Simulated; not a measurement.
Field gradients of Cs2ZnBr4 from run to run

Cell of run 1: an entry of the Crystallography Open Database (COD), taken as it stands.

Space group Pnma (No. 62); a = 10.1960, b = 7.7700, c = 13.5170 Å.

```csv
site,Wyckoff,site symmetry,x,y,z
Cs1,4c,.m.,0.4766,0.2500,0.8284
Cs5,4c,.m.,0.6378,0.2500,0.3966
Zn,4c,.m.,0.2356,0.2500,0.4214
Br13,4c,.m.,0.3109,0.2500,0.5904
Br17,4c,.m.,0.0030,0.2500,0.4021
Br21,8d,1,0.3255,0.0000,0.3461
```

One atom of each set is listed.

Relaxed positions (PBE, cell held):

Cs1 (0.4753, 0.2500, 0.8331)
Cs5 (0.6353, 0.2500, 0.4018)
Zn (0.2375, 0.2500, 0.4216)
Br13 (0.3115, 0.2500, 0.5924)
Br17 (0.0020, 0.2500, 0.3972)
Br21 (0.3303, 0.9946, 0.3472)

All runs are DFT with the program (plane waves and PAW, scalar-relativistic unless spin–orbit coupling is named, Γ-centred meshes, Fermi–Dirac smearing where given) in this cell.

Run 1: PBE, atoms as given; 420 eV, 3×4×2 k-points, smearing 0.02 eV.
Run 2: PBE, atoms relaxed; 420 eV, 3×4×2 k-points, smearing 0.02 eV.
Run 3: r2SCAN, at the relaxed atoms; 500 eV, 3×4×2 k-points, smearing 0.02 eV.

```csv
run,Br13 V_zz (η),Br17 V_zz (η),Br21 V_zz (η)
1,22.2 (0.08),23.6 (0.03),21.7 (0.07)
```

The results of the other runs, out of order. V_zz in 10²¹ V/m²; 3 of the 6 sets of like atoms are followed.

```json
{"result": "A", "Br13 V_zz (η)": "23.2 (0.07)", "Br17 V_zz (η)": "24.3 (0.02)", "Br21 V_zz (η)": "22.6 (0.07)"}
{"result": "B", "Br13 V_zz (η)": "21.9 (0.08)", "Br17 V_zz (η)": "22.7 (0.00)", "Br21 V_zz (η)": "21.3 (0.04)"}
```

(1) Which result belongs to which run?

Results:

(1) A is run 2, B is run 3. Taken one at a time, the functional (r2SCAN with its higher cutoff) moves the tensors on these sites by up to 1.57 (largest principal value of the change, on Br17), the positions of the atoms (as given or relaxed) by 1.21 (Br17).

In run 1 the atoms aren't at the calculated equilibrium (largest force 0.37 eV/Å).

Time and hardware: 3 timed runs behind this (inputs of 28 atoms) needed 2.2 to 8.4 min of wall time each, on one thread of Intel Xeon Platinum 8488C (Sapphire Rapids). Launch command: `dft run input.yaml --threads 1 --pin off --max-ram 3072MiB --backend cpu --events-out ev --progress --plain --runs-dir out`. The hosts were shared, and the program was a development build.
